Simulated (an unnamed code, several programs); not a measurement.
Cu2Se (started from an entry of an open crystallographic database), relaxed with PBE in the unnamed code (plane waves, PAW): space group F-43m (No. 216), cubic; a = 5.803 Å in the conventional setting, 16.29 Å³ an atom. Cu has 4 Cu at 2.51 Å and 4 Se at 2.51 Å; Cu has 4 Cu at 2.51 Å and 6 Se at 2.90 Å; Se has 10 Cu at 2.51–2.90 Å. The cell was then scaled with its shape and fractional coordinates held. Calculated for a static, non-magnetic cell.

| V (Å³/atom) | E (meV/atom) |
| --- | --- |
| 15.308 | 18.75 |
| 15.797 | 4.54 |
| 16.285 | 0.00 |
| 17.263 | 13.92 |

Q: Pass a cubic E = c₀ + c₁u + c₂u² + c₃u³, with u = V − 16.163 Å³, through these points.

A: c₀ = 0.31, c₁ = -4.719, c₂ = 17.879, c₃ = -2.1311 (meV and Å³).

Q: Where is the minimum, and what bulk modulus follows?

A: dE/du = 0 at u = +0.135, so V₀ = 16.30 Å³. B = V₀ d²E/dV² = 16.30 × (2c₂ + 6c₃u) = 16.30 × 34.029 = 555 meV/Å³, and 1 meV/Å³ is 0.16022 GPa: 89 GPa. A third-order Birch-Murnaghan fit to all five points gives 16.30 Å³ and 88 GPa.

Q: Predict the energy and the pressure at the withheld volume, 16.774 Å³.

A: With u = +0.611: E ≈ 3.62 meV and P = −dE/dV ≈ -2.36 GPa. The run gives 3.57 meV and, from its stress, -2.35 GPa.

Time and hardware: 5 of the runs behind this (PBE single point; inputs of 3 atoms) needed 1.3 to 1.5 s of wall time each (median 1.5 s), on 2 threads of Arm Neoverse V1. Launch command: `dft run input.yaml --threads 2 --pin off --max-ram 2764MiB --backend cpu --events-out ev --progress --plain --runs-dir out`. The hosts were shared, so the times are rough. The unnamed code was a development build.
